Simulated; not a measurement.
A crystal relaxed with r2SCAN has space group P6_3mc (No. 186) and a = 4.634 Å, c = 7.596 Å.

```json
{"atom": "Cd", "site": "2b", "x": "0.3333", "y": "0.6667", "z": "0.0003"}
{"atom": "Xx", "site": "2b", "x": "0.3333", "y": "0.6667", "z": "0.3747"}
```

The r2SCAN gap is direct at Γ: 1.21 eV. HSE06 gives a direct gap of 1.55 eV at Γ. With PBE the gap is 0.70 eV and direct, at Γ. Meshes: r2SCAN 6×6×4, HSE06 6×6×2, PBE 6×6×4.

Q: Which element is Xx?
A. O
B. Se
C. Te
D. S

A: C. Xx is Te: CdTe (P6_3mc) from a database of computed structures. Cd is surrounded by 4 Te at 2.84 Å; Te is surrounded by 4 Cd at 2.84 Å.

Calculated for a static, non-magnetic cell.

No spin-orbit coupling is included; it can move band edges with weight on the heavy atoms by tenths of an eV.

The meshes of the hybrids are coarse, so their gaps aren't converged to the digits shown.

Timing: 7 timed runs behind this (inputs of 4 atoms) took 14 s to 5.2 min of wall time each (median 42 s), on 2 threads of Arm Neoverse N1. The hosts were shared with other jobs. The program was a development build.
